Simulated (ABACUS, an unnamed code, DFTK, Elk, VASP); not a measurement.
**Fitting the PBE energy curve of SnTe**

It takes space group Fm-3m (No. 225, cubic). Conventional cell: a = 6.302 Å, b = 6.302 Å, c = 6.302 Å, α = 90.00°, β = 90.00°, γ = 90.00°. Te (site symmetry m-3m) has 6 Sn at 3.15 Å as nearest neighbours. Sn (site symmetry m-3m) is surrounded by 6 Te at 3.15 Å.

The cell was scaled at fixed shape and fractions and run with VASP, PBE PAW files Sn_d, Te, 520 eV; PBE, k mesh 7 × 7 × 7 on the cell of 2 atoms, fermi-dirac occupations of 0.05 eV, no spin polarisation, no spin-orbit coupling. Energies are those that the program minimises, any entropy of the smearing included.

```csv
V (Å³/atom),energy over the lowest row (meV/atom)
29.4043,56.04
30.0299,36.15
30.6556,21.08
31.2812,10.35
31.9068,3.50
32.5324,?
33.1581,0.00
```

Fit the third-order Birch-Murnaghan form, give V0, B0 and B′, and predict the energy left open.

With y = (V0/V)^(2/3), E = E0 + (9 V0 B0/16) [(y - 1)³ B′ + (y - 1)² (6 - 4y)]. Least squares through the rows shown give V0 = 32.8786 Å³/atom, E0 = -0.29 meV, B0 = 40.10 GPa (1 eV/Å³ = 160.218 GPa) and B′ = 4.48, with a largest miss of 0.01 meV. At V = 32.5324 the form with these constants gives 0.18 meV; the run gave 0.16 meV an atom. Other set-ups at this level, from all their volumes (Å³/atom, GPa): ABACUS, PseudoDojo NC SR 0.4.1 PBE standard, plane waves: V0 32.903, B0 40.23; the unnamed code, unnamed-code PAW (earlier soft set): V0 32.876, B0 40.15; DFTK, PseudoDojo SR PBE 0.4.1 standard (PBE): V0 32.909, B0 40.23; Elk, all-electron APW+lo, large basis: V0 32.879, B0 39.96. Measured volume: 31.45 Å³/atom at 300 K (a printed reference work), so the fit lies +4.5 % from it. The runs are for a static lattice.

Time and hardware:

|  | VASP | ABACUS | unnamed code | DFTK | Elk |
| --- | --- | --- | --- | --- | --- |
| wall time | – | – | 8.6 s | – | – |
| run on | 1 core | 4 cores (one MPI rank each) | 1 thread | 1 thread | 4 threads |
| processor | Intel Xeon Platinum 8488C (Sapphire Rapids) | Intel Xeon Platinum 8375C (Ice Lake) | Intel Xeon at 2.3 GHz | Intel Xeon 6975P-C (Granite Rapids) | Arm Neoverse V2 |
| launch command | `mpirun -np 1 vasp_std > vasp.out` | `OMP_NUM_THREADS=1 mpirun -np 4 abacus > log` | not recorded | `julia --threads=1 run.jl` | `OMP_NUM_THREADS=4 elk` |

Each run was timed once on a shared host, so it is rough. The unnamed code's time covers its whole scan over volumes. A run may also have computed things that aren't shown. The unnamed code was a development build.
